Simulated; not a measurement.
# CsCaF3 (Pm-3m) from LDA to hybrids

All numbers come from a PAW code. Non-magnetic throughout; all numbers are computed.

The cell is a 5-atom cell of CsCaF3 (Pm-3m) from a materials database; cell and atoms were relaxed with r2SCAN. Space group Pm-3m (No. 221), cubic; conventional cell a = 4.516 Å, 18.42 Å³ an atom. Cs has 12 F at 3.19 Å; Ca has 6 F at 2.26 Å; F has 2 Ca at 2.26 Å and 4 Cs at 3.19 Å.

Relaxed lattice by functional, symmetry kept:
```csv
functional,k mesh,a (Å),volume (Å³/atom)
PBE,6×6×6,4.579,19.20
r2SCAN,6×6×6,4.516,18.42
PBEsol,6×6×6,4.494,18.15
LDA,6×6×6,4.408,17.13
```

Band edges at fixed r2SCAN geometry:

| level | k mesh | gap (eV) | kind | edges | least direct gap (eV) |
| --- | --- | --- | --- | --- | --- |
| LDA | 6×6×6 | 6.85 | indirect | R–M (0.08) → Γ | 6.87 |
| PBE | 6×6×6 | 7.20 | indirect | R–M (0.10) → Γ | 7.23 |
| PBE+SOC | 6×6×6 | 7.17 | direct | Γ | 7.17 |
| r2SCAN | 6×6×6 | 8.05 | indirect | R → Γ | 8.07 |
| HSE06 | 4×4×4 | 9.24 | direct | Γ | 9.24 |
| DDH-PBE0 | 4×4×4 | 11.96 | direct | Γ | 11.96 |
| PBE0 | 4×4×4 | 9.99 | direct | Γ | 9.99 |

PBE: smearing of 0.02 eV; the others have fixed occupations.
Wave cutoffs: 420 eV, 500 eV (r2SCAN).
Points off the special ones are mesh points or PBE's searched band edges, reused at the other levels. Set aside, since their points miss a band edge that the other levels read or their mesh is too coarse: LC-ωPBE.

With HSE06 the gap is 9.24 eV and direct, at Γ. Spin-orbit coupling changes the PBE gap by -0.03 eV, to 7.17 eV, and turns it direct.

r2SCAN covers 42 % of the step from PBE to HSE06. Spin-orbit coupling moves the least or the direct gap by up to 0.05 eV, so it is at the margin where a tenth of an eV counts. Direct and least gap lie within 0.04 eV at some levels, so the kind of gap isn't settled.

r2SCAN (ground state on 6×6×6): The electronic dielectric tensor ε∞ is 2.27 in all directions. Born charges, averaged over directions: Cs +1.32, Ca +2.40, F -1.24 e. PBE (ground state on 6×6×6): The clamped-ion dielectric constant comes out as 2.36 in all directions. Born charges, averaged over directions: Cs +1.34, Ca +2.43, F -1.25 e.

On the PBEsol cell (a = 4.494 Å), with PBEsol: All optical modes at Γ are real, from 85 to 359 cm⁻¹ without the longitudinal term; this says nothing of other wave vectors. With the long-range field the highest mode reaches 445 cm⁻¹. The electronic dielectric tensor ε∞ is 2.41 in all directions. With the ions relaxed, ε⁰ is 9.8 in all directions. Born charges, averaged over directions: Cs +1.34, Ca +2.43, F -1.26 e.

Only the levels marked +SOC include spin-orbit coupling.

The meshes of the hybrids are coarse, so their gaps aren't converged to the digits shown.

Timing: 14 timed runs behind this needed 1.7 s to 2.3 min of wall time each (median 12 s), on 2 threads of AMD EPYC 7R13 (Zen 3), plus one NVIDIA H100 GPU for 4 of the runs. For example: LDA single point (5 atoms), 1.7 s on 2 threads; r2SCAN single point (5 atoms), 4.2 s on 2 threads; LDA relaxation (5 atoms), 6.6 s on 2 threads; PBE relaxation (5 atoms), 6.7 s on 2 threads; PBEsol phonon run, 47 s on 2 threads; PBE0 single point (5 atoms), 95 s on one NVIDIA H100 GPU, with 2 threads. Each time covers all that its run computed. The hosts were shared, and the program was a development build.
